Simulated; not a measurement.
TeO2:

```
Te O
1.0
     4.79600    0.00000    0.00000
     0.00000    4.79600    0.00000
     0.00000    0.00000    7.62600
Te O
4 8
Cartesian
  2.4939 2.3021 5.7195
  4.7001 4.7001 3.8130
  2.3021 2.4939 1.9065
  0.0959 0.0959 0.0000
  1.2853 0.6810 6.2381
  1.7170 3.6833 0.5186
  3.5107 4.1150 2.4251
  3.0790 1.1127 4.3316
  3.6833 1.7170 7.1074
  4.1150 3.5107 5.2009
  1.1127 3.0790 3.2944
  0.6810 1.2853 1.3879
```

Base run:

- Program: an electronic-structure code
- Functional: r2SCAN
- Potentials or basis: built-in PAW
- Cutoff: 500 eV
- Density cutoff: 2000 eV
- k mesh: 6 × 6 × 4
- Occupations: fixed
- Spin: no spin polarisation

Its results: band gap on the k mesh 3.36 eV, indirect (least direct gap 3.38 eV); pressure -1.4 GPa; largest force 1.153 eV/Å.

Q: The run is repeated on the same cell with these changes: functional from r2SCAN to LDA; cutoff from 500 eV to 420 eV; density cutoff from 2000 eV to 1680 eV; level from r2scan to lda. What comes out?

A: Band gap on the k mesh 2.90 eV, indirect (least direct gap 2.91 eV); pressure -4.1 GPa; largest force 0.911 eV/Å.

Caveats: the k mesh misses the band edges, so the gap on the mesh is wider than the one along the path; spin-orbit coupling is left out, which moves the levels of the heavy elements; the PAW data sets come from PBE, with cores solved anew for the run's functional, which leaves a small shift of forces and pressure; forces of over 1 eV/Å show positions far from the minimum, so gaps and moduli don't describe the material at rest (some runs).

Not every run made on this cell is shown here.

Wall times with 12 atoms in the input: r2SCAN band structure, 5.7 s; LDA band structure, 5.9 s. They ran on one NVIDIA H100 GPU, with 2 threads of AMD EPYC 7R13 (Zen 3). Each time covers all that its run computed. The hosts were shared with other jobs. The program was a development build.
